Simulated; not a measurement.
# Ge: the effect of functional

Crystal: Ge.

```
CELL_PARAMETERS angstrom
1.39715 -2.60052 0.00000
1.39715 2.60052 0.00000
0.00000 0.00000 2.69823
ATOMIC_POSITIONS crystal
Ge 0.50000 0.50000 0.00000
```

This isn't the form of Ge at room conditions, which is diamond.

Alike in all runs:

| Quantity | Value |
| --- | --- |
| Program | unnamed code |
| Task | band structure |
| Potentials or basis | all-electron LAPW, scalar-relativistic |
| Cutoff | 247 eV (chosen from the basis error) |
| Basis error allowed | 0.001 eV/atom |
| k mesh | 11 × 11 × 10 |
| Occupations | fermi-dirac, width 0.05 eV |
| Spin | no spin polarisation |

```csv
functional,pressure (GPa)
PBEsol,-4.0
LDA,?
r2SCAN,-3.1
```

Task: What does the run with functional LDA give?

Result: Pressure -5.6 GPa.

Time and hardware: 3 timed runs behind this took 7.8 to 12 s of wall time each, on one thread of Intel Xeon 6975P-C (Granite Rapids). The hosts were shared, so the times are rough. The program was a development build.
